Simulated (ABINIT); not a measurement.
# AlP (F-43m) in ABINIT: equation of state with HSE06

Aim: the equation of state of AlP with HSE06.

Program: ABINIT 10.8.3 (patched build). These are calculated values, not measurements. Logs are shortened: lines on timing, memory, paths and dates and some standing lists are left out, and cuts for length are marked. The log counts tension as positive stress, the text compression.

### 1 The crystal as given

The structure is cubic, space group F-43m (No. 216). The conventional cell has a = 5.451 Å, b = 5.451 Å, c = 5.451 Å, α = 90.00°, β = 90.00°, γ = 90.00°. Around P (site symmetry -43m) lie 4 Al at 2.36 Å. Al (site symmetry -43m) is surrounded by 4 P at 2.36 Å.

### 2 Equation of state, HSE06

Contents of run.abi:

```
# Datasets: one volume each
ndtset 7
scalecart1 3*0.9795861087
scalecart2 3*0.9864848297
scalecart3 3*0.9932883884
scalecart4 3*1.0000000000
scalecart5 3*1.0066227096
scalecart6 3*1.0131594038
scalecart7 3*1.0196128224

# Pseudopotentials
pp_dirpath "./"
pseudos "15_P_5_1.8_1.9_pbe_n_v1.0.psp8, 13_Al_3_1.9_1.9_pbe_n_v1.0.psp8"

# Structure
acell 3*1.0
rprim
     0.0000000000     5.1504485527     5.1504485527
     5.1504485527     0.0000000000     5.1504485527
     5.1504485527     5.1504485527     0.0000000000
ntypat 2
znucl 15 13
natom 2
typat 1 2
xred
     0.7500000000     0.7500000000     0.7500000000
     0.0000000000     0.0000000000     0.0000000000

# Plane-wave basis
ecut 380.959407 eV

# k points
kptopt 1
ngkpt 6 6 6
nshiftk 1
shiftk 0.0 0.0 0.0

# Exchange and correlation
ixc -428

# Bands and occupations
nband 6
occopt 1

# SCF cycle
nstep 60
diemac 6.0
toldfe 1.0e-7

# Output
iomode 3
prtwf 0
prtden 0
prteig 0
prtebands 0
enunit 2
prtvol 2
```

Potentials or basis: SPMS NC PBE v1.0.

Launch:

```console
$ mpirun --bind-to none -np 8 abinit run.abi > log 2>&1
```

run.abo:

```text
.Version 10.8.3 of ABINIT
 DATASET    1 : space group F-4 3 m (#216); Bravais cF (face-center cubic)
================================================================================
 Values of the parameters that define the memory need for DATASET  1.
     intxc =       0    ionmov =       0      iscf =       7    lmnmax =       6
     lnmax =       6     mgfft =      27  mpssoang =       3    mqgrid =    3001
     natom =       2  nloc_mem =       1    nspden =       1   nspinor =       1
    nsppol =       1      nsym =      24    n1xccc =    2501    ntypat =       2
    occopt =       1   xclevel =       2
       mpw =         654          nfft =       19683          nkpt =          16
================================================================================
================================================================================
[... 61 lines left out ...]
 DATASET    7 : space group F-4 3 m (#216); Bravais cF (face-center cubic)
================================================================================
 Values of the parameters that define the memory need for DATASET  7.
     intxc =       0    ionmov =       0      iscf =       7    lmnmax =       6
     lnmax =       6     mgfft =      27  mpssoang =       3    mqgrid =    3001
     natom =       2  nloc_mem =       1    nspden =       1   nspinor =       1
    nsppol =       1      nsym =      24    n1xccc =    2501    ntypat =       2
    occopt =       1   xclevel =       2
       mpw =         745          nfft =       19683          nkpt =          16
================================================================================
================================================================================

--------------------------------------------------------------------------------
------------- Echo of variables that govern the present computation ------------
--------------------------------------------------------------------------------
 -outvars: echo values of preprocessed input variables --------
            acell      1.0000000000E+00  1.0000000000E+00  1.0000000000E+00 Bohr
              amu      3.09737620E+01  2.69815390E+01
           diemac      6.00000000E+00
             ecut      1.40000000E+01 Hartree
           enunit           2
              ixc        -428
           jdtset        1    2    3    4    5    6    7
         kptrlatt        6    0    0      0    6    0      0    0    6
          kptrlen1     4.28108568E+01
          kptrlen2     4.31123516E+01
          kptrlen3     4.34096876E+01
          kptrlen4     4.37030052E+01
          kptrlen5     4.39924375E+01
          kptrlen6     4.42781107E+01
          kptrlen7     4.45601445E+01
            natom           2
            nband           6
          nbandhf           4
           ndtset           7
            ngfft          27      27      27
             nkpt          16
           nkpthf         216
            nstep          60
             nsym          24
           ntypat           2
           prtden           0
        prtebands           0
           prteig           0
           prtvol           2
            prtwf           0
            rprim1     0.0000000000E+00  5.0453078558E+00  5.0453078558E+00
                       5.0453078558E+00  0.0000000000E+00  5.0453078558E+00
                       5.0453078558E+00  5.0453078558E+00  0.0000000000E+00
            rprim2     0.0000000000E+00  5.0808393634E+00  5.0808393634E+00
                       5.0808393634E+00  0.0000000000E+00  5.0808393634E+00
                       5.0808393634E+00  5.0808393634E+00  0.0000000000E+00
            rprim3     0.0000000000E+00  5.1158807424E+00  5.1158807424E+00
                       5.1158807424E+00  0.0000000000E+00  5.1158807424E+00
                       5.1158807424E+00  5.1158807424E+00  0.0000000000E+00
            rprim4     0.0000000000E+00  5.1504485527E+00  5.1504485527E+00
                       5.1504485527E+00  0.0000000000E+00  5.1504485527E+00
                       5.1504485527E+00  5.1504485527E+00  0.0000000000E+00
            rprim5     0.0000000000E+00  5.1845584778E+00  5.1845584778E+00
                       5.1845584778E+00  0.0000000000E+00  5.1845584778E+00
                       5.1845584778E+00  5.1845584778E+00  0.0000000000E+00
            rprim6     0.0000000000E+00  5.2182253850E+00  5.2182253850E+00
                       5.2182253850E+00  0.0000000000E+00  5.2182253850E+00
                       5.2182253850E+00  5.2182253850E+00  0.0000000000E+00
            rprim7     0.0000000000E+00  5.2514633854E+00  5.2514633854E+00
                       5.2514633854E+00  0.0000000000E+00  5.2514633854E+00
                       5.2514633854E+00  5.2514633854E+00  0.0000000000E+00
          spgroup         216
           toldfe      1.00000000E-07 Hartree
            typat      1  2
          usefock           1
           xangst1     4.0047929062E+00  4.0047929062E+00  4.0047929062E+00
                       0.0000000000E+00  0.0000000000E+00  0.0000000000E+00
           xangst2     4.0329966023E+00  4.0329966023E+00  4.0329966023E+00
                       0.0000000000E+00  0.0000000000E+00  0.0000000000E+00
           xangst3     4.0608112511E+00  4.0608112511E+00  4.0608112511E+00
                       0.0000000000E+00  0.0000000000E+00  0.0000000000E+00
           xangst4     4.0882499973E+00  4.0882499973E+00  4.0882499973E+00
                       0.0000000000E+00  0.0000000000E+00  0.0000000000E+00
           xangst5     4.1153252898E+00  4.1153252898E+00  4.1153252898E+00
                       0.0000000000E+00  0.0000000000E+00  0.0000000000E+00
           xangst6     4.1420489298E+00  4.1420489298E+00  4.1420489298E+00
                       0.0000000000E+00  0.0000000000E+00  0.0000000000E+00
           xangst7     4.1684321184E+00  4.1684321184E+00  4.1684321184E+00
                       0.0000000000E+00  0.0000000000E+00  0.0000000000E+00
            xcart1     7.5679617837E+00  7.5679617837E+00  7.5679617837E+00
                       0.0000000000E+00  0.0000000000E+00  0.0000000000E+00
            xcart2     7.6212590451E+00  7.6212590451E+00  7.6212590451E+00
                       0.0000000000E+00  0.0000000000E+00  0.0000000000E+00
            xcart3     7.6738211137E+00  7.6738211137E+00  7.6738211137E+00
                       0.0000000000E+00  0.0000000000E+00  0.0000000000E+00
            xcart4     7.7256728290E+00  7.7256728290E+00  7.7256728290E+00
                       0.0000000000E+00  0.0000000000E+00  0.0000000000E+00
            xcart5     7.7768377167E+00  7.7768377167E+00  7.7768377167E+00
                       0.0000000000E+00  0.0000000000E+00  0.0000000000E+00
            xcart6     7.8273380774E+00  7.8273380774E+00  7.8273380774E+00
                       0.0000000000E+00  0.0000000000E+00  0.0000000000E+00
            xcart7     7.8771950782E+00  7.8771950782E+00  7.8771950782E+00
                       0.0000000000E+00  0.0000000000E+00  0.0000000000E+00
             xred      7.5000000000E-01  7.5000000000E-01  7.5000000000E-01
                       0.0000000000E+00  0.0000000000E+00  0.0000000000E+00
            znucl       15.00000   13.00000

================================================================================

 chkinp: Checking input parameters for consistency, jdtset=   1.

 chkinp: Checking input parameters for consistency, jdtset=   2.
[... 29 lines left out ...]
 getcut: wavevector=  0.0000  0.0000  0.0000  ngfft=  27  27  27
         ecut(hartree)=     14.000   => boxcut(ratio)=   2.16662

--- Pseudopotential description ------------------------------------------------
- pspini: atom type   1  psp file is ./15_P_5_1.8_1.9_pbe_n_v1.0.psp8
    8   11    2    4       600   0.00000      pspcod,pspxc,lmax,lloc,mmax,r2well
    5.99000000000000    5.00000000000000    0.00000000000000   rchrg,fchrg,qchrg
     nproj     2     2     2
     extension_switch     1

- pspini: atom type   2  psp file is ./13_Al_3_1.9_1.9_pbe_n_v1.0.psp8
    8   11    2    4       600   0.00000      pspcod,pspxc,lmax,lloc,mmax,r2well
    5.99000000000000    5.00000000000000    0.00000000000000   rchrg,fchrg,qchrg
     nproj     2     2     2
     extension_switch     1

   1.54313694E+02                                ecore*ucvol(ha*bohr**3)
--------------------------------------------------------------------------------

================================================================================

--- !BeginCycle
iteration_state: {dtset: 1, }
solver: {iscf: 7, nstep: 60, nline: 4, wfoptalg: 0, }
tolerances: {toldfe: 1.00E-07, }
...
[... 1772 lines left out ...]
-Cartesian components of stress tensor (GPa)         [Pressure= -3.6393E+00 GPa]
- sigma(1 1)=  3.63925472E+00  sigma(3 2)=  0.00000000E+00
- sigma(2 2)=  3.63925472E+00  sigma(3 1)=  0.00000000E+00
- sigma(3 3)=  3.63925472E+00  sigma(2 1)=  0.00000000E+00

== END DATASET(S) ==============================================================
================================================================================

 -outvars: echo values of variables after computation  --------
            acell      1.0000000000E+00  1.0000000000E+00  1.0000000000E+00 Bohr
           etotal1    -9.2809836565E+00
           etotal2    -9.2823136518E+00
           etotal3    -9.2831921006E+00
           etotal4    -9.2836805756E+00
           etotal5    -9.2838011398E+00
           etotal6    -9.2836115467E+00
           etotal7    -9.2831147769E+00
            fcart1    -0.0000000000E+00 -0.0000000000E+00 -0.0000000000E+00
                      -0.0000000000E+00 -0.0000000000E+00 -0.0000000000E+00
            fcart2    -1.6958742636E-27 -1.6958742636E-27  5.0876227909E-27
                       1.6958742636E-27  1.6958742636E-27 -5.0876227909E-27
            fcart3    -0.0000000000E+00 -0.0000000000E+00 -0.0000000000E+00
                      -0.0000000000E+00 -0.0000000000E+00 -0.0000000000E+00
            fcart4    -5.2279819818E-28 -5.2279819818E-28  1.5683945945E-27
                       5.2279819818E-28  5.2279819818E-28 -1.5683945945E-27
            fcart5     1.3295581101E-26  1.3295581101E-26 -3.9886743302E-26
                      -1.3295581101E-26 -1.3295581101E-26  3.9886743302E-26
[... 38 lines left out ...]
                       0.0000000000E+00  0.0000000000E+00  0.0000000000E+00
           xangst1     4.0047929062E+00  4.0047929062E+00  4.0047929062E+00
                       0.0000000000E+00  0.0000000000E+00  0.0000000000E+00
           xangst2     4.0329966023E+00  4.0329966023E+00  4.0329966023E+00
                       0.0000000000E+00  0.0000000000E+00  0.0000000000E+00
           xangst3     4.0608112511E+00  4.0608112511E+00  4.0608112511E+00
                       0.0000000000E+00  0.0000000000E+00  0.0000000000E+00
           xangst4     4.0882499973E+00  4.0882499973E+00  4.0882499973E+00
                       0.0000000000E+00  0.0000000000E+00  0.0000000000E+00
           xangst5     4.1153252898E+00  4.1153252898E+00  4.1153252898E+00
                       0.0000000000E+00  0.0000000000E+00  0.0000000000E+00
           xangst6     4.1420489298E+00  4.1420489298E+00  4.1420489298E+00
                       0.0000000000E+00  0.0000000000E+00  0.0000000000E+00
           xangst7     4.1684321184E+00  4.1684321184E+00  4.1684321184E+00
                       0.0000000000E+00  0.0000000000E+00  0.0000000000E+00
             xred      7.5000000000E-01  7.5000000000E-01  7.5000000000E-01
                       0.0000000000E+00  0.0000000000E+00  0.0000000000E+00
 Calculation completed.
```

Wall time 16 min (8 MPI ranks of Arm Neoverse V2, shared host); peak memory 0.88 GiB.

Results:

```
Equilibrium volume                      : 20.60 Å³/atom
Bulk modulus                            : 90 GPa
Pressure derivative of the bulk modulus : 4.3 (rough: it moves with the points fitted)
```

Energy against volume, from the lowest point:
```csv
volume (Å³/atom),energy (meV/atom)
19.031,38.33
19.436,20.24
19.841,8.29
20.246,1.64
20.651,0.00
21.056,2.58
21.461,9.34
```

Caveat: Libxc's HSE differs a little from that of other programs; pressures at fixed basis lie under the slope of the energies; the potentials were made for another functional, which shifts forces and pressure.
